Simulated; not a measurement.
Relaxed bulk Ta2Be, space group I4/mcm (No. 140):

Space group I4/mcm (No. 140). a = 6.032 Å, b = 6.032 Å, c = 4.912 Å, α = 90.00°, β = 90.00°, γ = 90.00°
| atom | site | symmetry | x | y | z |
| --- | --- | --- | --- | --- | --- |
| Be | 4a | 422 | 0.0000 | 0.0000 | 0.7500 |
| Ta | 8h | m.2m | 0.1608 | 0.3392 | 0.0000 |

Miller indices refer to the conventional cell of I4/mcm (No. 140), a = 6.032 Å, b = 6.032 Å, c = 4.912 Å, α = 90.00°, β = 90.00°, γ = 90.00°.

Consider the (101) slab of 18 planes, 11.1 Å thick with 15 Å of vacuum as cut; outer planes Ta (top) and Be (bottom), all atoms relaxed.

Method: DFT PBE, scalar-relativistic, plane waves, PAW. Plane waves to 420 eV, a k mesh through Γ of 7×7×1 on the computed 18-atom cell and Gaussian smearing (0.10 eV); no spin polarisation. The cell repeats along c with a dipole correction in the vacuum.

Read from the bulk's Fermi level, the relaxed top face's work function is 3.50 eV: the slab is thin for this quantity. The slab's inner planes relax by over 3 % too, so it holds no bulk-like region.

Problem. Predict the surface energy (mean of both faces).

Solution. 3.15 J/m².

Problem. Give the work function.

Solution. 3.34 eV (top), 3.86 eV (bottom).

Problem. Estimate the dipole of the slab along +c, per cell.

Solution. 0.0674 e·Å.

Problem. The top two planes lie 1.225 Å apart in the bulk. How does relaxation change this?

Solution. The spacing becomes 0.954 Å (-22.1 %).

Spin-orbit coupling is left out, which matters for the bands of heavy elements. Ta2Be comes from a database of computed cells and wasn't matched to a measured crystal.

γ = (E_slab − N·E_bulk)/2A = 9.227 eV / (2 × 23.46 Å²) = 196.6 meV/Å² = 3.15 J/m², with N = 18 atoms. The top two spacings change in opposite senses (-22.1 and +10.7 %). The faces differ by 0.52 eV because the slab carries a dipole: a dipole layer of p per area A shifts the vacuum level by e·p/(ε0·A) = 180.95 V·Å × 0.0674 e·Å / 23.46 Å² = 0.52 eV.

The Ta-ended face has the lower work function, 3.34 eV against 3.86 eV at the Be-ended face, as expected for a slab dipole whose positive end lies on the Ta side. Ta and Be have similar electronegativities, so simple ionic charge transfer is probably not the main cause. More likely, the two faces differ in how electrons spill into the vacuum and smooth over the exposed ions. Each plane is sparse, so both elements probably help to shape either face, and the contrast shouldn't be read as one between pure Ta and pure Be surfaces.

The same smoothing, with the strengthening of back bonds after neighbours are lost, can account for the top spacing shrinking from 1.225 to 0.954 Å. The large percentage partly reflects how small that spacing is in the bulk. The surface energy of 3.15 J/m² suggests a substantial cost from cutting Ta–Ta bonds with strong d character. As a mean over two unlike terminations, it doesn't show which face is cheaper.

Wall times, where recorded: PBE cell relaxation (6 atoms), 13 s; PBE single point (2 runs, 6 to 18 atoms), 2.3 to 35 s each; PBE relaxation (18 atoms), 3.6 min. They ran on 4 threads of Intel Xeon Gold 6455B (Sapphire Rapids). Launch command: `dft run input.yaml --threads 4 --pin off --max-ram 10240MiB --backend cpu --events-out ev --progress --plain --runs-dir out`. The times give a sense of scale, and aren't a controlled comparison. The hosts were shared, and the program was a development build.
